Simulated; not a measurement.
## LaGaO3

**What was measured.** A cell as deposited of trigonal LaGaO3 (space group R-3c), temperature not stated, from the Crystallography Open Database (1999), has a, c = 5.543, 13.433 Å and 11.91 Å³/atom.

Level of theory: DFT, r²SCAN, scalar-relativistic, no spin polarisation; plane waves to 500 eV with PAW datasets, Γ-centred 4×4×4 mesh, 0.05 eV Gaussian smearing. The datasets are the program's generated set soft_2.

Space group R-3c:H (No. 167). a = 5.531 Å, b = 5.531 Å, c = 13.352 Å, α = 90.00°, β = 90.00°, γ = 120.00°
| atom | site | symmetry | x | y | z |
| --- | --- | --- | --- | --- | --- |
| La | 6a | 32 | 0.3333 | 0.6667 | 0.9167 |
| Ga | 6b | -3. | 0.0000 | 0.0000 | 0.0000 |
| O | 18e | .2 | 0.5608 | 0.0000 | 0.2500 |

The chain of runs began from a cell as deposited in COD, expanded in volume.

The cell above was scaled in volume, and shape and atoms were relaxed at each volume within its symmetry. Energies are counted from the cell above.

Cell and atoms are those of this level's equilibrium.

```
V (Å³/atom)  ΔE (meV/atom)  P from the stress (GPa)
     11.318          11.89                     8.39
     11.554           2.86                     3.97
     11.790           0.00                    -0.02
     12.026           2.66                    -3.55
     12.261          10.25                    -6.70
     12.615          29.74                   -10.83
```

Do the energies and the pressures agree? Compare −ΔE/ΔV between neighbouring points (1 meV/Å³ = 0.1602 GPa) with the mean of their pressures.

```csv
interval (Å³/atom),−ΔE/ΔV (GPa),mean P (GPa)
11.32 to 11.55,6.1,6.2
11.55 to 11.79,1.9,2.0
11.79 to 12.03,-1.8,-1.8
12.03 to 12.26,-5.2,-5.1
12.26 to 12.62,-8.8,-8.8
```
They differ by 0.07 GPa at most.

What do the two routes give for V0, B0 and B0′?

A third-order Birch–Murnaghan fit of the energies: V0 = 11.79 Å³/atom, B0 = 187 GPa, B0′ = 4.6. A polynomial of P in ln V, with B = −dP/d ln V at P = 0: V0 = 11.79 Å³/atom, B0 = 187 GPa, B0′ = 4.7.

B0·V0 = 187.3 GPa × 11.79 Å³ = 13.78 eV/atom sets the scale: near the minimum ΔE ≈ ½ B0 V0 x², with x = V/V0 − 1, and a pressure of 1.9 GPa squeezes the volume by about 1 %. At the ends of the curve: x = −4.0 % predicts 11.0 meV/atom and the run gives 11.9; x = +7.0 % predicts 33.8 meV/atom and the run gives 29.7. The lopsidedness is anharmonic: atoms resist being pushed together more than being pulled apart.

**Against experiment.** r²SCAN gives 5.531, 13.352 Å and 11.79 Å³/atom, −1.0 % in volume (−0.3 % in length) from the database's cell. The static lattice lacks zero-point motion and thermal expansion, roughly 0.6 to 1.4 % in volume at 300 K (room temperature assumed) by Grüneisen's rule, γ·3k_BT/(B0·V0) with γ of 1 to 2.5; that covers some of the miss, perhaps all.

No spin–orbit coupling, a notable omission for heavy elements.

Wall time of the runs with 10 atoms in the input, where recorded: r2SCAN single point, 8 s; r2SCAN fixed-volume relaxation (5 runs), 7 to 9.5 s each. They ran on 4 threads of Intel Xeon 6975P-C (Granite Rapids). Launch command: `dft run input.yaml --threads 4 --pin off --max-ram 8192MiB --backend cpu --events-out ev --progress --plain --runs-dir out`. Each time covers all that its run computed. The hosts were shared, so the times are rough. The program was a development build.
